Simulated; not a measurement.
## AlAu: the effect of functional

AlAu:

```
CELL_PARAMETERS angstrom
3.22394 0.00000 0.00000
0.00000 3.22394 0.00000
0.00000 0.00000 3.22394
ATOMIC_POSITIONS crystal
Au 0.50000 0.50000 0.50000
Al 0.00000 0.00000 0.00000
```

The cell comes from a database or a generator and needn't be the stable form of this composition.

Alike in all runs:

| Quantity | Value |
| --- | --- |
| Program | unnamed code |
| Task | band structure |
| Potentials or basis | all-electron LAPW, scalar-relativistic |
| Cutoff | 207 eV (chosen from the basis error) |
| Basis error allowed | 0.001 eV/atom |
| k mesh | 8 × 8 × 8 |
| Occupations | fermi-dirac, width 0.05 eV |
| Spin | no spin polarisation |

```tsv
functional	pressure (GPa)
PBEsol	-5.1
LDA	?
r2SCAN	-4.8
```

Task: What does the run with functional LDA give?

Result: Pressure -7.9 GPa.

Runs at the PBE level aren't shown here.

Wall times with 2 atoms in the input: LDA band structure, 9.7 s; PBEsol band structure, 9.8 s; r2SCAN band structure, 13 s. They ran on one thread of Arm Neoverse V1. Each time covers all that its run computed. The hosts were shared with other jobs. The program was a development build.
